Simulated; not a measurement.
Lu2Si2O7: reading a single point

```xyz
11
Lattice="3.4262 4.4766 0.0000 3.4262 -4.4766 0.0000 0.9918 0.0000 -4.6702" Properties=species:S:1:pos:R:3 pbc="T T T"
Lu    3.4262   -1.7264    0.0000
Lu    3.4262    1.7264    0.0000
Si    2.0879    0.0000   -2.7456
Si    5.7564    0.0000   -1.9246
O     0.4959    0.0000   -2.3351
O     2.9080    0.0000   -1.3282
O     4.9364    0.0000   -3.3420
O     2.3956    1.3519   -3.6428
O     5.4487    1.3519   -1.0274
O     5.4487   -1.3519   -1.0274
O     2.3956   -1.3519   -3.6428
```

The numbers come from plane-wave PAW DFT: r2SCAN, no spin polarisation, 500 eV, 5×5×6 Γ-centred k points, fermi-dirac occupations (width 0.1 eV). Nothing was relaxed.

Forces: The largest is on O8 (and as large on other atoms): 0.28 eV/Å, components (-0.13, -0.23, 0.09). It makes 20° with the line to a nearest neighbour, Si3 at 1.65 Å, pointing towards it.
Electronic structure: The gap is 5.12 eV, direct at the points sampled.
Formation energy: -3.48 eV an atom against the elements' usual phases (free molecules for gases, crystals otherwise, with no correction for O₂ or N₂), so it is bound against them; other compounds may still compete. Relaxing would lower it.
Band edges: Within 0.7 eV of the edges, the states project mainly on O p (86 %) below the gap and on Lu s (51 %), O s (17 %) and Lu d (16 %) above it.
Stress: The pressure is -6.6 GPa (compression positive), so with the atoms held at these fractions the cell would first shrink. The principal stresses -7.0, -7.0, -5.9 GPa differ, so its shape would change too.

Origin: a database entry at a rescaled volume.

Cost: the run behind this (11 atoms in its input) took 87 s of wall time on one thread (processor not recorded). The program was a development build.
